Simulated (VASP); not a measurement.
HgSe: equation of state with PBE

Crystal: HgSe.

```
Hg Se
1.0
     0.00000    3.03900    3.03900
     3.03900    0.00000    3.03900
     3.03900    3.03900    0.00000
Hg Se
1 1
Direct
  0.00000 0.00000 0.00000
  0.75000 0.75000 0.75000
```

```json
{"Program": "VASP 6.6.1", "Task": "equation of state", "Functional": "PBE", "Potentials or basis": "VASP PAW PBE potentials, release 64 (Hg, Se)", "Cutoff": "520 eV", "k mesh": "8 × 8 × 8", "Occupations": "fermi-dirac, width 0.05 eV", "Spin": "no spin polarisation"}
```

| Quantity | Value |
| --- | --- |
| Equilibrium volume | 30.83 Å³/atom (rough: see the caveat) |
| Bulk modulus | 43 GPa (rough) |

Energy against volume, from the lowest point:
| volume (Å³/atom) | energy (meV/atom) |
| --- | --- |
| 26.383 | 111.24 |
| 26.944 | 79.99 |
| 27.505 | 54.58 |
| 28.067 | 34.39 |
| 28.628 | 18.89 |
| 29.189 | 7.57 |
| 29.751 | 0.00 |

All runs of the series together: 2.4 min on 1 thread of Intel(R) Xeon(R) Platinum 8488C (Sapphire Rapids), with other jobs on the host.

Caveat: the minimum lies near or beyond the end of the volumes run. Spin-orbit coupling is left out, which matters for the levels of Hg.
